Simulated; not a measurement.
## Ta2C under changes of volume

One of the cells (13.774 Å³/atom); the others are scaled copies at fixed shape and fractional positions:

```xyz
3
Lattice="3.1059 0.0000 0.0000 -1.5530 2.6898 0.0000 0.0000 0.0000 4.9464" Properties=species:S:1:pos:R:3 pbc="T T T"
Ta    1.5530    0.8966    3.6999
Ta    0.0000    1.7932    1.2465
C     0.0000    0.0000    0.0000
```

- Program: an electronic-structure code
- Functional: RPBE
- Dispersion: D4
- Potentials or basis: PseudoDojo stringent (PBE files)
- Cutoff: 1796 eV
- Density cutoff: 7184 eV
- k mesh: 10 × 10 × 6
- Occupations: fermi-dirac, width 0.05 eV
- Spin: spin-orbit coupling, no magnetisation
- Hubbard terms: Ta d U = 1 eV

| volume (Å³/atom) | energy over the lowest point (meV/atom) | pressure (GPa) | largest force (eV/Å) |
| --- | --- | --- | --- |
| 12.948 | 42.80 | 18.4 | 0.835 |
| 13.223 | 17.39 | 11.3 | 0.622 |
| 13.499 | 3.50 | 4.9 | 0.425 |
| 13.774 | 0.00 | -0.8 | 0.243 |
| 14.050 | ? | ? | ? |
| 14.325 | 20.17 | -10.6 | 0.079 |

**Question.** What does the run at 14.050 Å³/atom give?

**Answer.** Energy over the lowest point 5.86 meV/atom; pressure -6.0 GPa; largest force 0.076 eV/Å.

Worked out: A Birch-Murnaghan fit of order 3 (a polynomial in V^(-2/3)) to the other rows has its minimum at 13.73 Å³/atom with B0 = V·E''(V) = 275 GPa and B' = 4.2 at fixed shape and positions, which overstates the stiffness. It gives 5.89 meV/atom at 14.050 Å³/atom, against the run's 5.86, and -dE/dV = -6.0 GPa, against -6.0.

Energies are extrapolated to zero smearing.

Caveats: the potentials were made for another functional, which shifts forces and pressure; U without spin polarisation on a metal has little footing; pairwise dispersion overbinds metals, which lowers pressure and volume; the U is typed as a test and isn't derived for this compound.

Run times: 6 timed runs behind this (RPBE+D4+U single point with spin-orbit coupling; inputs of 3 atoms) needed 82 s to 2.1 min of wall time each (median 93 s), on 2 threads of Intel Xeon 6975P-C (Granite Rapids). Launch command: `dft run input.yaml --threads 2 --pin off --max-ram 5120MiB --backend cpu --events-out ev --progress --plain --runs-dir out`. The hosts were shared, so the times are rough. The program was a development build.
